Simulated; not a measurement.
ZnCdSe2 under changes of volume

One of the cells (25.676 Å³/atom); the others are scaled copies at fixed shape and fractional positions:

```
Cd Se Zn
1.0
     4.15045    0.00000    0.00000
     0.00000    4.15045    0.00000
     0.00000    0.00000    5.96197
Cd Se Zn
1 2 1
Direct
  0.00000 0.00000 0.00000
  0.50000 0.00000 0.27392
  0.00000 0.50000 0.72608
  0.50000 0.50000 0.50000
```

The cell comes from a database or a generator and needn't be the stable form of this composition.

```yaml
Program: an electronic-structure code
Functional: LDA
Potentials_or_basis: built-in PAW
Cutoff: "420 eV (not typed: the program's choice for these potentials)"
k_mesh: 7 × 7 × 5
Occupations: fermi-dirac, width 0.05 eV
Spin: no spin polarisation
```

```csv
volume (Å³/atom),energy over the lowest point (meV/atom),pressure (GPa),gap on the mesh (eV),largest force (eV/Å)
24.135,0.00,0.2,0.69,0.031
24.649,1.54,-1.1,0.63,0.044
25.162,7.04,-2.3,0.58,0.056
25.676,16.04,-3.3,0.52,0.066
26.189,28.16,-4.2,0.46,0.075
26.703,?,?,?,?
27.216,60.34,-5.7,0.36,0.090
```

**Question.** What does the run at 26.703 Å³/atom give?

**Answer.** Energy over the lowest point 43.03 meV/atom; pressure -5.0 GPa; gap on the mesh 0.41 eV; largest force 0.083 eV/Å.

Worked out: A Birch-Murnaghan fit of order 3 (a polynomial in V^(-2/3)) to the other rows has its minimum at 24.21 Å³/atom with B0 = V·E''(V) = 65 GPa and B' = 4.7 at fixed shape and positions, which overstates the stiffness. It gives 43.04 meV/atom at 26.703 Å³/atom, against the run's 43.03, and -dE/dV = -5.0 GPa, against -5.0. A straight line through the other rows of the gap, of slope -2.76 eV per unit of ln V (its deformation potential), gives 0.41 eV, against the run's 0.41.

Energies are extrapolated to zero smearing.

Caveats: odd divisions of the mesh miss points on the zone boundary, where band edges often lie, so the gap on the mesh can be too wide; the PAW data sets come from PBE, with cores solved anew for the run's functional, which leaves a small shift of forces and pressure.

Spin-orbit coupling on Cd, Se is left out.

Time and hardware: 7 timed runs behind this (LDA single point; inputs of 4 atoms) needed 5.5 to 7.7 s of wall time each (median 6 s), on one thread of Intel Xeon at 2.3 GHz. Launch command: `dft run input.yaml --threads 1 --pin off --max-ram 3584MiB --backend cpu --events-out ev --progress --plain --runs-dir out`. The hosts were shared, so the times are rough. The program was a development build.
